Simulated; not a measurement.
Crystal: BaLiF3.

```
Ba F Li
1.0
     3.98858    0.00000    0.00000
     0.00000    3.98858    0.00000
     0.00000    0.00000    3.98858
Ba F Li
1 3 1
Direct
  0.00000 0.00000 0.00000
  0.50000 0.00000 0.50000
  0.50000 0.50000 0.00000
  0.00000 0.50000 0.50000
  0.50000 0.50000 0.50000
```

The cell comes from a database or a generator and needn't be the stable form of this composition.

```yaml
Program: an electronic-structure code
Task: single point
Functional: PBE
Potentials_or_basis: built-in PAW
Cutoff: "420 eV (not typed: the program's choice for these potentials)"
k_mesh: 7 × 7 × 7
Occupations: fermi-dirac, width 0.05 eV
Spin: no spin polarisation
```

On this cell: pressure 2.6 GPa; largest force zero by symmetry; band gap on the k mesh 6.73 eV, direct.

The same run follows on a disturbed copy (atoms moved at random, drawn with an rms of 0.05 Å):

```
Ba F Li
1.0
     3.98858    0.00000    0.00000
     0.00000    3.98858    0.00000
     0.00000    0.00000    3.98858
Ba F Li
1 3 1
Cartesian
  0.0278 -0.0408 -0.0075
  1.9888 -0.0028 1.9412
  1.9889 2.0039 0.0386
  0.0023 1.9501 2.0004
  1.9620 1.9764 1.9517
```

**Question.** What changes?

**Answer.** The energy moves by +4.4 meV/atom; pressure 2.8 GPa; largest force 0.358 eV/Å; band gap on the k mesh 6.73 eV, direct.

Forces on the atoms (eV/Å):
```
Ba  -0.123  0.076 -0.029
F    0.017 -0.094  0.189
F    0.017 -0.048 -0.355
F   -0.045  0.079  0.049
Li   0.134 -0.014  0.146
```

Stress tensor (GPa, compression positive):
```
 2.73 -0.06  0.04
-0.06  2.75  0.02
 0.04  0.02  2.92
```

Caveats: odd divisions of the mesh miss points on the zone boundary, where band edges often lie, so the gap on the mesh can be too wide; spin-orbit coupling is left out, which moves the levels of the heavy elements.

A k mesh can miss the band edges.

Time and hardware: of two timed runs behind this (PBE single point; inputs of 5 atoms), the shorter took 0.85 s of wall time and the longer 8.8 s, on 2 threads of AMD EPYC 7B13 (Zen 3). Launch command: `dft run input.yaml --threads 2 --pin off --max-ram 5120MiB --backend cpu --events-out ev --progress --plain --runs-dir out`. The hosts were shared, so the times are rough. The program was a development build.
